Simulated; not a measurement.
The system is SrFeO3.

```
Sr Fe O
1.0
     3.82881    0.00000    0.00000
     0.00000    3.82881    0.00000
     0.00000    0.00000    3.82881
Sr Fe O
1 1 3
Cartesian
  0.0000 0.0000 0.0000
  1.9144 1.9144 1.9144
  1.9144 1.9144 0.0000
  1.9144 0.0000 1.9144
  0.0000 1.9144 1.9144
```

The cell is a database's computed one.

Program: an electronic-structure code. Alike in all runs: task band structure; potentials or basis built-in PAW; spin collinear, ferromagnetic start; cell as given; k mesh 5 × 5 × 5; cutoff (eV) 420; smearing fermi-dirac 0.05 eV.

Order these runs on this cell by their pressure, lowest first.
A. level PBEsol
B. level LDA
C. level RPBE

B (-13.1 GPa), A (-7.1 GPa), C (5.4 GPa).

Caveats: a cell with one magnetic atom can't hold antiferromagnetic order, which such compounds often take; the PAW data sets come from PBE, with cores solved anew for the run's functional, which leaves a small shift of forces and pressure.

Runs at the PBE level aren't shown here.

Wall-clock times with 5 atoms in the input: PBEsol band structure, 6.1 s; RPBE band structure, 6.3 s; LDA band structure, 8.5 s. They ran on 2 threads of Arm Neoverse V1. Each time covers all that its run computed. The hosts were shared with other jobs. The program was a development build.
